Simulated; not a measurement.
The system is TiSe2.

```
Se Ti
1.0
     3.53600    0.00000    0.00000
    -1.76800    3.06227    0.00000
     0.00000    0.00000    6.00400
Se Ti
2 1
Direct
  0.66667 0.33333 0.74480
  0.33333 0.66667 0.25520
  0.00000 0.00000 0.00000
```

Base run:

- Program: an electronic-structure code
- Functional: PBE
- Potentials or basis: built-in PAW
- Cutoff: 420 eV (not typed: the program's choice for these potentials)
- k mesh: 9 × 9 × 5
- Occupations: fermi-dirac, width 0.05 eV
- Spin: no spin polarisation

Its results: band gap on the k mesh none (metal or under the smearing width); pressure 1.5 GPa; largest force 0.072 eV/Å.

**Question.** The run is repeated on the same cell with these changes: functional from PBE to HISS; k mesh from 9 × 9 × 5 to 5 × 5 × 3. What comes out?

**Answer.** Band gap on the k mesh 0.29 eV, indirect (least direct gap 0.87 eV); pressure 0.0 GPa; largest force 0.512 eV/Å.

Several settings changed at once, so the effect can't be laid on one alone.

Caveats: this functional lacks dispersion, which binds the layers, so the pressure and a relaxed spacing across them are unreliable (some runs); the k mesh misses the band edges, so the gap on the mesh is wider than the one along the path (some runs); the PAW data sets come from PBE, with cores solved anew for the run's functional, which leaves a small shift of forces and pressure (some runs); the thresholds are loose for stress (some runs).

Wall time of the runs with 3 atoms in the input: PBE single point, 8.4 s on one thread of Intel Xeon at 2.3 GHz; HISS band structure, 1.8 min on 2 threads of AMD EPYC 9R45 (Zen 5). Launch command of the longer: `dft run input.yaml --threads 2 --pin off --max-ram 5632MiB --backend cpu --events-out ev --progress --plain --runs-dir out`. The times give a sense of scale, and aren't a controlled comparison. The hosts were shared, and the program was a development build.
